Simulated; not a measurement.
SnSb (Stistaite):

```
CELL_PARAMETERS angstrom
2.15341 1.24327 3.57375
-2.15341 1.24327 3.57375
0.00000 -2.48655 3.57375
ATOMIC_POSITIONS crystal
Sb 0.50000 0.50000 0.50000
Sn 0.00000 0.00000 0.00000
```

| Item | Value |
| --- | --- |
| Program | unnamed code |
| Task | relaxation of cell and atoms |
| Functional | LDA |
| Potentials or basis | built-in PAW |
| Cutoff | 420 eV (not typed: the program's choice for these potentials) |
| k mesh | 8 × 8 × 8 |
| Occupations | fermi-dirac, width 0.05 eV |
| Spin | no spin polarisation |

At the start: volume 28.70 Å³/atom.

Question: Where does the relaxation end?

Answer: It ends after 5 steps and the volume is 27.52 Å³/atom (-4.1 %); space group Fm-3m (No. 225, to 0.05 Å).

The path:
```
step  energy change (eV)  largest force (eV/Å)  volume (Å³)
   1              0.0000                0.0000        57.41
   2             -0.0136                0.0000        53.67
   3             -0.0203                0.0000        55.17
   4             -0.0203                0.0000        55.04
   5             -0.0199                0.0000        55.04
```

Final structure:
```
CELL_PARAMETERS angstrom
2.13482 1.23254 3.48642
-2.13482 1.23254 3.48642
0.00000 -2.46508 3.48642
ATOMIC_POSITIONS crystal
Sb 0.50000 0.50000 0.50000
Sn 0.00000 0.00000 0.00000
```

Caveat: the plane-wave basis is chosen anew once the cell has moved, so the energies of steps on either side of that aren't comparable; the PAW data sets come from PBE, with cores solved anew for the run's functional, which leaves a small shift of forces and pressure.

Time and hardware: the LDA cell relaxation behind this (2 atoms in its input) took 5.5 s on 2 threads of Intel Xeon 6975P-C (Granite Rapids), with a peak memory of 0.44 GiB. Launch command: `dft run input.yaml --threads 2 --pin off --max-ram 5632MiB --backend cpu --events-out ev --progress --plain --runs-dir out`. The host was shared, and the program was a development build.
